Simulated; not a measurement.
## YSnAu: reading a single point

```
Sn Y Au
1.0
     2.33277    4.04048    0.00000
    -2.33277    4.04048    0.00000
     0.00000    0.00000    7.42039
Sn Y Au
2 2 2
Direct
  0.66670 0.66660 0.47249
  0.33340 0.33330 0.97249
  0.00000 0.00000 0.24980
  0.00000 0.00000 0.74980
  0.66670 0.66660 0.07000
  0.33340 0.33330 0.57000
```

The numbers come from plane-wave PAW DFT: r2SCAN, no spin polarisation, 500 eV, 8×8×5 Γ-centred k points, fermi-dirac occupations (width 0.1 eV). Nothing was relaxed.

(1) Which atom feels the largest force, and which way?

(2) Describe some of the short contacts.

(3) Metal or insulator?

(4) What does the stress say?

(5) Give the Bader charges.

Origin: a database entry at a rescaled volume.

Results:

(1) The largest is on Au5 (and as large on other atoms): 0.14 eV/Å, components (0.00, 0.00, 0.14). It makes 105° with the line to a nearest neighbour, Sn2 at 2.79 Å.

(2) Sn–Au at 2.79 Å: least valence density 0.35 e/Å³ and ELF 0.38 there. Y–Au at 3.01 Å: least valence density 0.21 e/Å³ and ELF 0.14 there. Sn–Y at 3.16 Å: least valence density 0.15 e/Å³ and ELF 0.12 there. Both are smooth PAW fields, read partly inside the augmentation spheres.

(3) It is a metal, with about 0.3 states/eV a cell as the mean within 0.25 eV of the Fermi level, mostly Y d (60 %) and Sn p (22 %).

(4) The pressure is 0.5 GPa (compression positive), so with the atoms held at these fractions the cell is close to zero pressure.

(5) Bader charges in e: Y +1.70, Sn -0.31, Au -1.39. In the mean Y gives up most and Au takes most.

The run behind this (6 atoms in its input) took 1.9 min of wall time on one thread (processor not recorded). The program was a development build.
